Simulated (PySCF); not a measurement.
Wanted: a Python script for a PySCF 2.14.0 run.

```yaml
Task: density of states
Functional: PBEsol
Potentials_or_basis: DZVP-MOLOPT-SR/GTH-PBE (potentials made for PBE)
k_mesh: 8 × 8 × 4
Occupations: fermi-dirac, width 0.05 eV
Spin: no spin polarisation
Symmetry: yes
Density_cutoff: 50 Ha
Exponents_discarded_below_exp_to_discard: 0.02 1/bohr^2
Potentials: Al GTH-PBE-q3, As GTH-PBE-q5
Gaussian_width_of_the_DOS: 0.15 eV
conv_tol: 1e-07 Ha
max_cycle: 60
Coulomb_method: multigrid
```

AlAs:

```
As Al
1.0
     4.00239    0.00000    0.00000
    -2.00120    3.46617    0.00000
     0.00000    0.00000    6.57780
As Al
2 2
Direct
  0.66667 0.33333 0.87532
  0.33333 0.66667 0.37532
  0.66667 0.33333 0.50068
  0.33333 0.66667 0.00068
```

Measurements of this composition are mostly on another form, of space group No. 216.

The input as run:

run.py

```python
import json
import numpy as np
from pyscf.pbc import gto, scf, dft, df

cell = gto.Cell()
cell.a = '''
  4.0023940520    0.0000000000    0.0000000000
 -2.0011970260    3.4661749250    0.0000000000
  0.0000000000    0.0000000000    6.5778050000'''
cell.atom = '''
As   2.0011970262    1.1553916416    5.7576645392
As  -0.0000000002    2.3107832834    2.4687620392
Al   2.0011970262    1.1553916416    3.2933951408
Al  -0.0000000002    2.3107832834    0.0044926408'''
cell.unit = 'A'
cell.basis = {'Al': 'DZVP-MOLOPT-SR-GTH-q3', 'As': 'DZVP-MOLOPT-SR-GTH-q5'}
cell.pseudo = {'Al': 'GTH-PBE-q3', 'As': 'GTH-PBE-q5'}
cell.ke_cutoff = 50  # hartree
cell.exp_to_discard = 0.02
cell.precision = 1e-08
cell.space_group_symmetry = True
cell.symmorphic = False
cell.max_memory = 2940  # MB
cell.verbose = 4
cell.build()

res = {}
kpts = cell.make_kpts([8, 8, 4], space_group_symmetry=True, time_reversal_symmetry=True)
cell.space_group_symmetry = False  # the mesh holds the operations; no search on the supercells of the integral code
mf = dft.KRKS(cell, kpts, xc='pbesol')
mf = mf.multigrid_numint()
mf = mf.smearing(sigma=0.00183747, method='fermi')  # hartree
mf.conv_tol = 1e-07
mf.max_cycle = 60

mf.kernel()
res.update(converged=bool(mf.converged), e_tot=mf.e_tot, nelec=cell.nelectron, nao=cell.nao, mesh=list(map(int, cell.mesh)), a=cell.lattice_vectors().tolist(), coords=cell.atom_coords().tolist(),
           mo_energy=[np.real(x).tolist() for x in mf.mo_energy], mo_occ=[np.real(x).tolist() for x in mf.mo_occ])
res.update(e_free=mf.e_free, e_zero=mf.e_zero)
res.update(kpts=kpts.kpts_scaled_ibz.tolist(), weights=kpts.weights_ibz.tolist())
res['parts'] = {k: float(np.real(v)) for k, v in mf.scf_summary.items() if np.isscalar(v)}
json.dump(res, open('results.json', 'w'))
if not mf.converged:
    raise SystemExit('SCF not converged')

print('levels (eV)')
for i, kp in enumerate(res['kpts'][:40]):
    print('k %7.4f %7.4f %7.4f  ' % tuple(kp), ' '.join('%.3f' % (x * 27.211386) for x in res['mo_energy'][i][:13]))

mf = mf.to_khf()  # unfold to the whole mesh
kpts = mf.kpts
# Mulliken populations
dm, s = np.asarray(mf.make_rdm1()), np.asarray(mf.get_ovlp())
sites = cell.aoslice_by_atom()[:, 2:]
tot = np.einsum('kij,kji->i', dm, s).real / len(kpts)
res['mulliken'] = [cell.atom_charge(i) - tot[a0:a1].sum() for i, (a0, a1) in enumerate(sites)]
print('Mulliken charges', np.round(res['mulliken'], 5))

# density of states, Gaussians of 0.15 eV
e = np.asarray(mf.mo_energy).real.reshape(1, -1) * 27.211386
ef = mf.get_fermi()
ef = np.max(ef) * 27.211386
x = np.arange(-15, 10.01, 0.1) + round(ef, 1)
dos = np.exp(-((x[:, None, None] - e) / 0.15) ** 2 / 2).sum(-1).T / (0.15 * np.sqrt(2 * np.pi) * len(kpts)) * 2
res.update(dos_e=x.tolist(), dos=dos.tolist())
for a, b in zip(x[::5], dos.T[::5]):
    print('%8.2f' % a, ' '.join('%9.4f' % y for y in b))

# density on a uniform mesh
grids = dft.gen_grid.UniformGrids(cell)
grids.mesh = [23, 23, 35]
grids.build()
ni = dft.numint.KNumInt()
rho = [ni.get_rho(cell, x, grids, kpts) for x in [dm]]
np.save('rho.npy', np.reshape(rho, (-1, *grids.mesh)))
res['done'] = True
json.dump(res, open('results.json', 'w'))
```

Potentials or basis: DZVP-MOLOPT-SR/GTH-PBE (potentials made for PBE).

Launch:

```bash
$ OMP_NUM_THREADS=2 python -u run.py > log
```

Results of the run:

* Band gap on the k mesh: 1.69 eV, indirect (least direct gap 1.72 eV)
* Mulliken charges: As -0.53; Al +0.53 e

Caveat: Mulliken charges move with the basis; the basis of atomic orbitals isn't converged, which shifts pressures, moduli and gaps.

Run time: 13 min on 2 threads of Intel(R) Xeon(R) Processor @ 2.50GHz (Skylake/Cascade Lake) (shared host), peak memory 2.7 GiB.
